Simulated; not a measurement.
**Ca2InN (Cmcm): equation of state**

One table from this session's results is given with a row withheld; the runs are named, their logs left out.

Computed with an electronic-structure code (DFT PBE, scalar-relativistic, plane waves, PAW, unless a step's input says otherwise).

## Starting point

The structure is orthorhombic, space group Cmcm (No. 63). Conventional cell: a = 3.510 Å, b = 20.389 Å, c = 5.004 Å, α = 90.00°, β = 90.00°, γ = 90.00°. Ca (site symmetry m2m) is surrounded by 4 N at 2.42 to 2.53 Å. Ca (site symmetry m2m) has 2 N at 2.36 Å as nearest neighbours. Around In (site symmetry m2m) lie 2 In at 2.98 Å. Around N (site symmetry m2m) lie 6 Ca at 2.36 to 2.53 Å.

Coordinates:

```cif
data_structure
_symmetry_space_group_name_H-M 'Cmcm'
_symmetry_Int_Tables_number 63
_cell_length_a 3.5099
_cell_length_b 20.3895
_cell_length_c 5.0044
_cell_angle_alpha 90.000
_cell_angle_beta 90.000
_cell_angle_gamma 90.000
_cell_volume 358.14
loop_
_atom_site_label
_atom_site_type_symbol
_atom_site_symmetry_multiplicity
_atom_site_Wyckoff_symbol
_atom_site_fract_x
_atom_site_fract_y
_atom_site_fract_z
_atom_site_occupancy
Ca1 Ca 4 c 0.50000 0.71884 0.25000 1
Ca2 Ca 4 c 0.50000 0.87794 0.25000 1
In1 In 4 c 0.50000 0.53949 0.25000 1
N1 N 4 c 0.00000 0.80038 0.25000 1
```

An earlier run at PBE left this cell at 22.384 Å³/atom and 0.00 GPa (10×10×8 mesh).

Volume factors to run: 0.980, 1.020, 0.960, 1.040.

The first run:

input.yaml

```yaml
crystal:
  lattice:
    - [1.7431528944, -10.1263122551, 0.0]
    - [1.7431528944, 10.1263122551, 0.0]
    - [0.0, 0.0, 4.9708608991]
  atoms:
    - { symbol: Ca, position: [0.7811635883, 0.2188364117, 0.25] }
    - { symbol: Ca, position: [0.2188364117, 0.7811635883, 0.75] }
    - { symbol: Ca, position: [0.622055774, 0.377944226, 0.25] }
    - { symbol: Ca, position: [0.377944226, 0.622055774, 0.75] }
    - { symbol: In, position: [0.9605144626, 0.0394855374, 0.25] }
    - { symbol: In, position: [0.0394855374, 0.9605144626, 0.75] }
    - { symbol: "N", position: [0.199624192, 0.800375808, 0.25] }
    - { symbol: "N", position: [0.800375808, 0.199624192, 0.75] }
basis:
  ecutwfc: 420
  ecutrho_ratio: 4
kpoints:
  mp_grid: { grid: [10, 10, 8] }
hamiltonian:
  xc: pbe
scf:
  occupations: { method: gaussian, width: 0.05 }
output:
  forces: true
  stress: true
  eigenvalues: true
relax:
  f_tol: 0.01
  max_steps: 40
  cell: { stress_tol: 0.1, fix: [volume] }
```

Launch:

```console
> dft run input.yaml --threads 4 --pin off --max-ram 10240MiB --backend cpu --events-out ev --progress --plain --runs-dir out
```

Among the steps run: Volume × 0.980; Volume × 1.020; At 0.960 of the relaxed volume; At 1.040 of the relaxed volume.

One of the session's tables, all rows but one given; the rest of the session is left out.

It belongs to the step «The fit». 

| volume (Å³/atom) | energy (meV/atom) | pressure (GPa) |
| --- | --- | --- |
| 21.488 | 5.16 | 1.92 |
| 21.936 | ? | ? |
| 22.384 | 0.00 | 0.00 |
| 22.831 | 1.14 | -0.80 |
| 23.279 | 4.38 | -1.51 |

Q: Estimate the row for volume (Å³/atom) = 21.936 from the others.

Worked estimate for «energy (meV/atom)». A straight line through the neighbours (21.488, 5.16) and (22.384, 0.00) gives 5.16 + (0.00 − 5.16) × (21.936 − 21.488) / (22.384 − 21.488) = 2.58; a parabola fitted to 3 rows on both sides gives 1.34.

**Answer.** energy (meV/atom): 1.24; pressure (GPa): 0.91. In «energy (meV/atom)» the line misses by +1.34 and the parabola by +0.10.

Wall time of the runs with 8 atoms in the input, where recorded: PBE single point, 62 s; PBE fixed-volume relaxation (4 runs), 60 to 82 s each. They ran on 4 threads of Intel Xeon 6975P-C (Granite Rapids). Each time covers all that its run computed. The hosts were shared, so the times are rough. The program was a development build.
